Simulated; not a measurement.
# CoPd (R-3m): reference runs

Aim: a first look at CoPd with PBEsol, on the cell as given and on a disturbed one.

Program: an electronic-structure code. These are calculated values, not measurements. Logs are shortened: lines on timing, memory, paths and dates and some standing lists are left out, and cuts for length are marked.

## 1. The crystal as given

It takes space group R-3m (No. 166, trigonal). The conventional cell has a = 2.692 Å, b = 2.692 Å, c = 12.882 Å, α = 90.00°, β = 90.00°, γ = 120.00°. Pd (site symmetry -3m) is surrounded by 6 Co at 2.65 Å and 6 Pd at 2.69 Å. Co (site symmetry -3m) is surrounded by 6 Pd at 2.65 Å and 6 Co at 2.69 Å.

The cell comes from a database or a generator and needn't be the stable form of this composition.

## 2. Single point, PBEsol, collinear spin, ferromagnetic start

Contents of input.yaml:

```yaml
crystal:
  lattice:
    - [1.3459330638, 0.7770748167, 4.2939193827]
    - [-1.3459330638, 0.7770748167, 4.2939193827]
    - [0.0, -1.5541496334, 4.2939193827]
  atoms:
    - { symbol: Pd, position: [0.5, 0.5, 0.5] }
    - { symbol: Co, position: [0.0, 0.0, 0.0], spin: 2.0 }
hamiltonian:
  xc: pbesol
  pseudopotentials: { kind: paw }
magnetization:
  spin_polarized: true
kpoints:
  mp_grid: { grid: [11, 11, 11] }
scf:
  occupations: { method: fermi_dirac, width: 0.05 }
output:
  forces: true
  stress: true
  eigenvalues: true
```

Potentials or basis: built-in PAW.

The run is started by

```sh
> dft run input.yaml --threads 2 --pin off --max-ram 5632MiB --backend cpu --events-out ev --progress --plain --runs-dir out
```

Standard output:

```text
Warning: RAYON_NUM_THREADS=2 ignored (pool sized by the plan → 2); use --threads N
basis.fft_grid_basis auto: the FFT boxes are laid along the combinations [[1, 0, -1], [0, 1, -1], [0, 0, 1]] of the cell's own vectors, 2.692, 2.692 and 4.567 Å long. The dense box has 18×18×32 points. Along the cell's own vectors, as sized, it would have 32×32×32, 3.16 times as many. Of the 12 symmetry operations that the crystal satisfies within crystal.symmetry.tolerance (time reversal apart; of a slab, those that keep its plane) the dense box along the cell's own vectors carries 12, and the one as laid loses 8 of those. basis.fft_grid_basis: typed keeps the cell's own vectors: state it where this run's energies or levels are differenced outside the engine with another run's, or held beside a run that keeps those vectors.
Engine: dft, x86_64-unknown-linux-gnu
Pseudopotentials: kind: paw
Pseudopotential: Pd, paw, valence charge 18, recommended cutoff 420 eV (normal), Pd.paw
Pseudopotential: Co, paw, valence charge 17, recommended cutoff 420 eV (normal), Co.paw
Functional definition: PBEsol
  exchange = pbesol_x
  correlation = pbesol_c
Crystal: 2 atoms, lattice volume = 26.946 Å³
Basis set: ecut = 420 eV, 537 PW (Γ), FFT grids on a1−a3, a2−a3, a3, exchange–correlation on 36×36×64 points (8 copies of the dense FFT grid, shifted against one another)
Bands: 23, of which v1, the nominal top of the filled ones, is band 18 counted from 1 (17 counted from 0)
Symmetry: 12 space group operations
Space group: R-3m (ITA 166), of the structure as read, at distance tolerance 3.0e-5 Å
Magnetic group: BNS 166.97 (UNI 1327), of the structure as read, at distance tolerance 3.0e-5 Å
k-points: 146 of 1331
Non-local potential: Pd, projectors of the file, l = 0: 2, l = 1: 2, l = 2: 2, l = 3: 1
Non-local potential: Co, projectors of the file, l = 0: 3, l = 1: 2, l = 2: 3, l = 3: 1
PAW form: soft (Blöchl's): semilocal exchange-correlation on the pseudo side does not see the compensation charge
PAW frozen core: Pd, regenerated for the run's functional, and the local potential with it (the file was generated under x = pbe(κ = 0.804, μ = 0.2195149727645171), c = pbe(β = 0.06672455060314922))
PAW frozen core: Co, regenerated for the run's functional, and the local potential with it (the file was generated under x = pbe(κ = 0.804, μ = 0.2195149727645171), c = pbe(β = 0.06672455060314922))
PAW one-centre angular grid: Pd, 590 points (default); XC on 64 Gauss nodes
PAW one-centre angular grid: Co, 590 points (default); XC on 64 Gauss nodes
Initial density: superposition of atomic densities (chi_scale 0.1, normalization cell)
Starting moments: Σ|m| = 2 μB on 1 of 2 sites
Initial wavefunctions: pseudopotential atomic-orbital guess
Functional: x = pbesol(κ = 0.804, μ = 0.12345679012345678), c = pbesol(β = 0.046)
SCF iter   1: F=—  HF=-12001.140583 eV  |F-HF|=—  |Δ(HF+E_count)|=         —  Δρ=1.75e-1 (↑1.17e-1 ↓1.75e-1)  dr2=3.42e1  dr2_m=8.78e-1  M=1.324 μB ∫|m|=1.378 μB  β_m=0.30  ethr=3.10e-3  ⟨swp⟩=5.5  Hψ=26535  notcnv=0
Mixer restart at iter 1: flushing history
preconditioner: auto → none  [metal: Δε(μ)=0.001 eV  Ē_g=8.786 eV  σ=0.050 eV  W_gap=0.00  n_scr=8 (ndim 8)  ℏωp=31.2 eV  f_vac=0.000  D(μ)=3.13/eV (n_scr^D=36)  sad-step TF]
SCF iter   2: F=—  HF=-11999.924925 eV  |F-HF|=—  |Δ(HF+E_count)|=    1.22e0  Δρ=6.65e-2 (↑3.57e-2 ↓6.65e-2)  dr2=4.91e0  dr2_m=1.01e-1  M=1.986 μB ∫|m|=2.072 μB  β_m=0.35  ethr=3.10e-3  ⟨swp⟩=2.9  Hψ=14914  notcnv=0  defer=49
SCF iter   3: F=—  HF=-11999.463655 eV  |F-HF|=—  |Δ(HF+E_count)|=   4.61e-1  Δρ=5.02e-2 (↑4.07e-2 ↓5.02e-2)  dr2=5.40e-1  dr2_m=3.35e-1  M=2.184 μB ∫|m|=2.318 μB  β_m=0.39  ethr=3.10e-3  ⟨swp⟩=2.9  Hψ=13442  notcnv=0  defer=54
SCF iter   4: F=—  HF=-11999.474171 eV  |F-HF|=—  |Δ(HF+E_count)|=   1.05e-2  Δρ=5.36e-2 (↑1.68e-2 ↓5.36e-2)  dr2=6.45e-1  dr2_m=2.04e-1  M=2.206 μB ∫|m|=2.362 μB  β_m=0.36  ethr=1.54e-3  ⟨swp⟩=2.7  Hψ=12836  notcnv=0  defer=77
SCF iter   5: F=—  HF=-11999.372897 eV  |F-HF|=—  |Δ(HF+E_count)|=   1.01e-1  Δρ=1.79e-2 (↑1.38e-2 ↓1.79e-2)  dr2=1.54e-2  dr2_m=5.99e-2  M=2.194 μB ∫|m|=2.360 μB  β_m=0.60  ethr=1.54e-3  ⟨swp⟩=2.2  Hψ=9695  notcnv=0  defer=79
SCF iter   6: F=—  HF=-11999.378681 eV  |F-HF|=—  |Δ(HF+E_count)|=   5.78e-3  Δρ=9.04e-3 (↑2.66e-3 ↓9.04e-3)  dr2=1.83e-2  dr2_m=7.77e-3  M=2.188 μB ∫|m|=2.386 μB  β_m=0.57  ethr=4.40e-5  ⟨swp⟩=2.1  Hψ=13615  notcnv=0  defer=78
SCF iter   7: F=—  HF=-11999.382819 eV  |F-HF|=—  |Δ(HF+E_count)|=   4.14e-3  Δρ=6.39e-3 (↑2.00e-3 ↓6.39e-3)  dr2=1.70e-2  dr2_m=2.04e-3  M=2.186 μB ∫|m|=2.382 μB  β_m=0.78  ethr=4.40e-5  ⟨swp⟩=1.3  Hψ=6820  notcnv=0  defer=78
SCF iter   8: F=—  HF=-11999.386787 eV  |F-HF|=—  |Δ(HF+E_count)|=         —  Δρ=9.57e-4 (↑9.57e-4 ↓6.45e-4)  dr2=6.15e-5  dr2_m=1.48e-4  M=2.186 μB ∫|m|=2.389 μB  β_m=0.78  ethr=4.40e-5  ⟨swp⟩=2.0  Hψ=9412  notcnv=0  defer=78
Mixer restart at iter 8: flushing history
SCF iter   9: F=—  HF=-11999.386819 eV  |F-HF|=—  |Δ(HF+E_count)|=   3.21e-5  Δρ=7.44e-4 (↑2.86e-4 ↓7.44e-4)  dr2=1.67e-4  dr2_m=1.86e-5  M=2.186 μB ∫|m|=2.391 μB  β_m=0.78  ethr=1.76e-7  ⟨swp⟩=2.0  Hψ=12674  notcnv=0  defer=78
SCF iter  10: F=—  HF=-11999.386865 eV  |F-HF|=—  |Δ(HF+E_count)|=   4.57e-5  Δρ=1.29e-3 (↑7.83e-4 ↓1.29e-3)  dr2=8.89e-4  dr2_m=2.35e-5  M=2.185 μB ∫|m|=2.390 μB  β_m=0.51  ethr=1.76e-7  ⟨swp⟩=2.0  Hψ=12058  notcnv=0  defer=78  recentre
SCF iter  11: F=—  HF=-11999.386787 eV  |F-HF|=—  |Δ(HF+E_count)|=   7.76e-5  Δρ=1.66e-4 (↑1.31e-4 ↓1.66e-4)  dr2=2.03e-5  dr2_m=2.07e-6  M=2.185 μB ∫|m|=2.391 μB  β_m=0.43  ethr=1.76e-7  ⟨swp⟩=2.0  Hψ=12242  notcnv=0  defer=78
SCF iter  12: F=—  HF=-11999.386785 eV  |F-HF|=—  |Δ(HF+E_count)|=   1.96e-6  Δρ=6.31e-5 (↑2.08e-5 ↓6.31e-5)  dr2=1.43e-6  dr2_m=2.94e-7  M=2.185 μB ∫|m|=2.391 μB  β_m=0.46  ethr=5.80e-8  ⟨swp⟩=2.1  Hψ=8765  notcnv=0  defer=78
SCF iter  13: F=—  HF=-11999.386785 eV  |F-HF|=—  |Δ(HF+E_count)|=   1.87e-7  Δρ=3.17e-5 (↑1.41e-5 ↓3.17e-5)  dr2=3.73e-7  dr2_m=6.43e-8  M=2.185 μB ∫|m|=2.391 μB  β_m=0.59  ethr=4.08e-9  ⟨swp⟩=1.1  Hψ=6769  notcnv=0  defer=78
SCF iter  14: F=—  HF=-11999.386786 eV  |F-HF|=—  |Δ(HF+E_count)|=   6.19e-8  Δρ=4.15e-6 (↑2.37e-6 ↓4.15e-6)  dr2=1.24e-9  dr2_m=2.34e-9  M=2.185 μB ∫|m|=2.391 μB  β_m=0.79  ethr=1.07e-9  ⟨swp⟩=2.1  Hψ=7930  notcnv=0  defer=78
SCF iter  15: F=-11999.386786 eV  HF=-11999.386786 eV  |F-HF|=3.17e-10  |Δ(HF+E_count)|=   1.68e-9  Δρ=1.10e-6 (↑4.21e-7 ↓1.10e-6)  dr2=3.36e-10  dr2_m=3.37e-11  M=2.185 μB ∫|m|=2.391 μB  ethr=3.53e-12  ⟨swp⟩=2.4  Hψ=21519  notcnv=0
SCF 1 converged in 15 iterations: F = -11999.386786 eV  dr2 = 3.36e-10
the search or the solves at the SCF's close seem to have found levels that the self-consistency loop had missed (the run counts 1). By its estimate they hold under 1e-12 electrons; where the run keeps them, the occupations were computed again with them
SCF converged after 15 iterations
Magnetization: 2.1853 μB (18.5927 up, 16.4073 down)
Absolute magnetization: 2.3916 μB (∫|ρ↑−ρ↓|, with the PAW one-centre terms)
Spin contamination: 0.0621 ħ² per cell (⟨S²⟩ above its minimum at these occupations)
Per-site moments (μB) at R_I (Å): [(0.2998028714837666, 1.0933053176178817), (1.9783224298318718, 1.0933053176178817)]
Free energy (F): -11999.386786 eV
Harris-Foulkes:  -11999.386786 eV  (|F-HF|=3.17e-10)
Internal energy: -11999.370225 eV  (E = F + TS)
E sigma→0 (E₀):  -11999.378505 eV
Entropy (-TS):   -0.016561 eV (-8.280 meV/atom)
Fermi energy:    18.335892 eV
--- Per-component energies (eV) ---
  E_band       = -419.924866
  E_kinetic    = 962.546450
  E_local      = -4758.310461  (includes V_loc(G=0)·N_el)
  E_nonlocal   = 677.064650
  E_hartree    = 1964.716524
  E_xc         = -323.890547
  E_vxc        = -413.620403  (∫ρ·V_xc dr)
  E_paw        = -5167.848660  (= ΣΔE_a)
  E_vpaw       = -817.039556  (= ΣTr[D̂ρ^β])
  E_aug_tail   = 0.000257  (compensation charges beyond the density's cutoff)
  E_ewald      = -5354.139383
  E_core_change = 0.490943  (= ΣΔE_core)
  E_smearing   = -0.016561  (= −TS)
  E_closure    = 0.000000  (closes the sum)
  Σ components = -11999.386786   (vs F -11999.386786, Δ=0.00e0)
--- Forces (eV/Å), atoms counted from 1 ---
  atom   1  Pd     0.00000000     0.00000000    -0.00000000
  atom   2  Co    -0.00000000     0.00000000     0.00000000
  max |Σ_I F_I| component: 1.01e-28 eV/Å
--- Stress (GPa, compression-positive) ---
      -10.534654       0.000000       0.000000
        0.000000     -10.534654      -0.000000
        0.000000      -0.000000      -9.150455
  P = ⅓ Tr σ = -10.0733 GPa (-100.733 kbar)
--- Band table (eV; the first three rows and the last of 292) ---
  k-point 0 ↑: bands = ["-77.5913", "-66.3258", "-41.0729", "-40.8851", "-40.8851", "-32.1349", "-31.8184", "-31.8184", "10.2262", "12.7396", "14.9364", "14.9364", "15.4725", "15.4725", "15.5189", "16.5557", "16.5557", "17.5288", "17.5288", "18.5908", "24.6012", "35.2904", "37.3267"]
  k-point 1 ↑: bands = ["-77.5903", "-66.3219", "-41.0717", "-40.8932", "-40.8872", "-32.1310", "-31.8505", "-31.8262", "10.4960", "12.9298", "14.8155", "15.0917", "15.3443", "15.5443", "15.5811", "16.4641", "16.5901", "16.6983", "17.4679", "19.6724", "24.6946", "35.1821", "36.6013"]
  k-point 2 ↑: bands = ["-77.5877", "-66.3115", "-41.0686", "-40.9150", "-40.8926", "-32.1204", "-31.9360", "-31.8470", "11.2534", "13.3952", "14.5706", "14.9446", "15.4503", "15.7015", "15.7874", "15.8637", "16.3489", "16.7215", "17.3066", "21.1899", "25.0915", "32.4639", "35.8063"]
  k-point 145 ↓: bands = ["-75.2578", "-66.0618", "-38.7479", "-38.6315", "-38.6247", "-31.8265", "-31.6081", "-31.5837", "12.3274", "12.6354", "14.9163", "15.2137", "15.5758", "16.4714", "16.9423", "17.6461", "17.6976", "17.8390", "18.6230", "18.7440", "31.9675", "33.7990", "35.7310"]
```

It took 11 s on 2 threads of AMD EPYC 7R13 (Zen 3), shared host; peak memory 0.48 GiB.

What came out:

* Free energy: -11999.3868 eV
* Pressure: -10.1 GPa
* Band gap on the k mesh: none (metal or under the smearing width)
* Net moment: 2.19 μB per cell
* Absolute moment: 2.39 μB per cell
* Site moments: Pd +0.30; Co +1.98 μB

Caveat: the PAW data sets come from PBE, with cores solved anew for the run's functional, which leaves a small shift of forces and pressure.

[end of part 1 of 2]
